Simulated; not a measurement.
## Hf3Al4C6: checking a database structure before trusting its electric field gradients

The cell is a Materials Project structure (computed, not necessarily an observed phase).

Space group R-3m:H (No. 166); a = 3.3287, c = 48.9097 Å, γ = 120.00°.

```csv
site,Wyckoff,site symmetry,x,y,z
Hf1,6c,3m,0.0000,0.0000,0.6124
Hf3,3a,-3m,0.0000,0.0000,0.0000
Al4,6c,3m,0.0000,0.0000,0.2323
Al5,6c,3m,0.0000,0.0000,0.8524
C8,6c,3m,0.0000,0.0000,0.3059
C9,6c,3m,0.0000,0.0000,0.1924
C10,6c,3m,0.0000,0.0000,0.0824
```

One atom of each set is listed; the run and its k-mesh use a cell of 13 atoms with edges of 16.42, 16.42, 16.42 Å.

Method: Kohn–Sham DFT, PBE, plane waves and PAW, scalar-relativistic, 420 eV cutoff, Γ-centred 10×10×10 k-points, Fermi–Dirac smearing 0.02 eV.

**Question.** Do the atoms and the cell lie near the calculated equilibrium?

**Answer.** Nearly. The largest force is 0.11 eV/Å, on atom 12 (C: 3 Al at 2.13 Å, 3 Hf at 2.37 Å), and the pressure is 0.1 GPa.

The run behind this (13 atoms in its input) took 2.1 min of wall time on one thread of Intel Xeon Platinum 8375C (Ice Lake). Command: `dft run input.yaml --threads 1 --pin off --max-ram 2560MiB --backend cpu --events-out ev --progress --plain --runs-dir out`. The host was shared, and the program was a development build.
